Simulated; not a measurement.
Runs of the program on SiO2 (Cristobalite). It takes space group P4_12_12 (No. 92, tetragonal). Conventional cell: a = 4.982 Å, b = 4.982 Å, c = 6.963 Å, α = 90.00°, β = 90.00°, γ = 90.00°. Si (site symmetry 2) has 4 O at 1.60 to 1.61 Å as nearest neighbours. O (site symmetry 1) has 2 Si at 1.60 to 1.61 Å as nearest neighbours.

| task | level | cell | k mesh | cutoff (eV) | gap on the mesh (eV) | pressure (GPa) | relaxed volume (Å³/atom) | largest force (eV/Å) |
| --- | --- | --- | --- | --- | --- | --- | --- | --- |
| single point | PBE | as given | 6 × 6 × 4 | 500 | 5.76 | 6.3 | - | 0.41 |
| relaxation of cell and atoms | PBE | relaxed | 6 × 6 × 4 | 420 | 5.51 | 0.0 | 15.28 | - |
| single point | PBE | as given | 8 × 8 × 6 | 420 | 5.76 | 6.3 | - | 0.41 |
| relaxation of cell and atoms | RPBE+D3(BJ) | relaxed | 6 × 6 × 4 | 420 | 5.95 | 0.0 | 12.48 | - |
| relaxation of cell and atoms | r2SCAN+rVV10 | relaxed | 6 × 6 × 4 | 500 | (a) | 0.0 | (b) | - |

Alike in all rows: potentials or basis built-in PAW; no spin polarisation; smearing fermi-dirac 0.05 eV.

Task: Fill in the values left out.

Result: (a) 6.35; (b) 13.46.

Caveats: the plane-wave basis is chosen anew once the cell has moved, so the energies of steps on either side of that aren't comparable (some runs); the cell was measured hot, at 340 K (some runs); the PAW data sets come from PBE, with cores solved anew for the run's functional, which leaves a small shift of forces and pressure (some runs); the volume moved by -13 % from the deposited cell, more than functionals usually miss (some runs).

A k mesh can miss the band edges.

Cost: 5 timed runs behind this (inputs of 12 atoms) took 4.7 to 96 s of wall time each (median 61 s), on 4 threads of Arm Neoverse V2. Among them: PBE single point (2 runs), 4.7 to 8.6 s each; PBE cell relaxation, 61 s; RPBE+D3(BJ) cell relaxation, 72 s. Launch command: `dft run input.yaml --threads 4 --pin off --max-ram 11264MiB --backend cpu --events-out ev --progress --plain --runs-dir out`. This isn't a like-for-like benchmark. The hosts were shared with other jobs. The program was a development build.
